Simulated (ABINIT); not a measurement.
Set up this calculation in ABINIT 10.8.3 (patched build), as the native input.

* Task: equation of state
* Functional: BLYP
* Potentials or basis: PseudoDojo NC SR PBE v0.4.1 standard
* Cutoff: 1116 eV
* k mesh: 10 × 10 × 10
* Occupations: fermi-dirac, width 0.05 eV
* Spin: no spin polarisation

SiC (Moissanite 3C):

```
CELL_PARAMETERS angstrom
0.00000 2.17900 2.17900
2.17900 0.00000 2.17900
2.17900 2.17900 0.00000
ATOMIC_POSITIONS crystal
Si 0.00000 0.00000 0.00000
C 0.75000 0.75000 0.75000
```

The input as run:

run.abi

```
ndtset 7
getwfk -1
scalecart1 3*0.9795861087
scalecart2 3*0.9864848297
scalecart3 3*0.9932883884
scalecart4 3*1.0000000000
scalecart5 3*1.0066227096
scalecart6 3*1.0131594038
scalecart7 3*1.0196128224

pp_dirpath "./"
pseudos "Si.upf, C.upf"

acell 3*1.0
rprim
     0.0000000000     4.1177132256     4.1177132256
     4.1177132256     0.0000000000     4.1177132256
     4.1177132256     4.1177132256     0.0000000000
ntypat 2
znucl 14 6
natom 2
typat 1 2
xred
     0.0000000000     0.0000000000     0.0000000000
     0.7500000000     0.7500000000     0.7500000000

ecut 1115.666836 eV

kptopt 1
ngkpt 10 10 10
nshiftk 1
shiftk 0.0 0.0 0.0

ixc -106131

nband 8
occopt 3
tsmear 0.05 eV

nstep 100
tolvrs 1.0e-10

iomode 3
prtwf 1
prtden 0
prteig 0
prtebands 0
```

Potentials or basis: PseudoDojo NC SR PBE v0.4.1 standard.

Command:

```sh
$ abinit run.abi > log 2>&1
```

Results of the run:

- Equilibrium volume: 10.84 Å³/atom
- Bulk modulus: 194 GPa
- Pressure derivative of the bulk modulus: 3.9

Caveat: pressures at fixed basis lie under the slope of the energies; the potentials were made for another functional, which shifts forces and pressure.

Wall time 110 s on 1 thread of Arm Neoverse V1, on a shared host, peak memory 0.11 GiB.
